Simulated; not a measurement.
As across functionals

```
As
1.0
     1.87975    1.08527    3.48577
    -1.87975    1.08527    3.48577
     0.00000   -2.17055    3.48577
As
2
Direct
  0.22754 0.22754 0.22754
  0.77246 0.77246 0.77246
```

Atoms are numbered in the order listed.

The cell is a measured one (Crystallography Open Database entry 9009651); the temperature and pressure of the measurement aren't taken into account, and nothing was relaxed.

One fixed cell is solved with several functionals by full-potential LAPW, scalar-relativistically. A positive pressure means that the functional wants a larger cell.

Sampling and basis: a Γ-centred 13×13×13 k mesh, Fermi–Dirac smearing of 0.05 eV, basis error target 1 meV/atom, no spin polarisation.

```csv
setting,P (GPa),force As1 z (eV/Å),"lowest level at Γ above −25 eV, from the valence-band top or, without a gap, the Fermi level (eV)"
PBE,?,0.224,-15.18
LDA,-1.50,0.069,-15.15
PBEsol,0.13,?,-15.16
r²SCAN,1.76,-0.053,-15.97
```

(1) Give the missing entry: row "PBEsol", column "force As1 z (eV/Å)".

(2) What belongs in the row "PBE", column "P (GPa)"?

## Answers

(1) 0.174.

(2) 3.60.

Time and hardware: 4 timed runs behind this (inputs of 2 atoms) took 59 to 67 s of wall time each, on one thread of Arm Neoverse V1 (where recorded). Launch command: `dft run input.yaml --threads 1 --pin off --max-ram 2048MiB --backend cpu --events-out ev --progress --plain --runs-dir out`. Some hosts were shared with other jobs. The program was a development build.
